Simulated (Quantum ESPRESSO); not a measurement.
K2Se in Quantum ESPRESSO: the effect of functional

K2Se:

```
Se K
1.0
     0.00000    3.83800    3.83800
     3.83800    0.00000    3.83800
     3.83800    3.83800    0.00000
Se K
1 2
Direct
  0.00000 0.00000 0.00000
  0.75000 0.75000 0.75000
  0.25000 0.25000 0.25000
```

Alike in all runs:

- Program: Quantum ESPRESSO 7.5
- Task: dielectric tensor
- Cutoff: 612 eV
- Density cutoff: 4898 eV
- k mesh: 4 × 4 × 4, shifted
- Occupations: fermi-dirac, width 0.05 eV
- Spin: no spin polarisation

Question: One run gave: pressure 0.9 GPa; dielectric constant 3.24 mean. Which functional did it use?
A. WC
B. PBEsol
C. AM05
D. BLYP
E. LDA

Answer: D.

| functional | potentials or basis | pressure (GPa) | dielectric constant (mean) |
| --- | --- | --- | --- |
| LDA | GBRV 1.5 LDA | -1.7 | 3.42 |
| PBEsol | GBRV 1.5 PBEsol | -0.6 | 3.35 |
| WC | GBRV 1.5 PBE | -0.5 | 3.34 |
| BLYP | GBRV 1.5 PBE | 0.9 | 3.24 |
| AM05 | GBRV 1.5 PBE | 0.0 | 3.27 |

Caveats: the potentials were made for another functional, which shifts forces and pressure (some runs).

Cost: 5 timed runs behind this (inputs of 3 atoms) took 5.4 to 5.8 min of wall time each (median 5.5 min), on one thread of Arm Neoverse V1. The hosts were shared, so the times are rough.
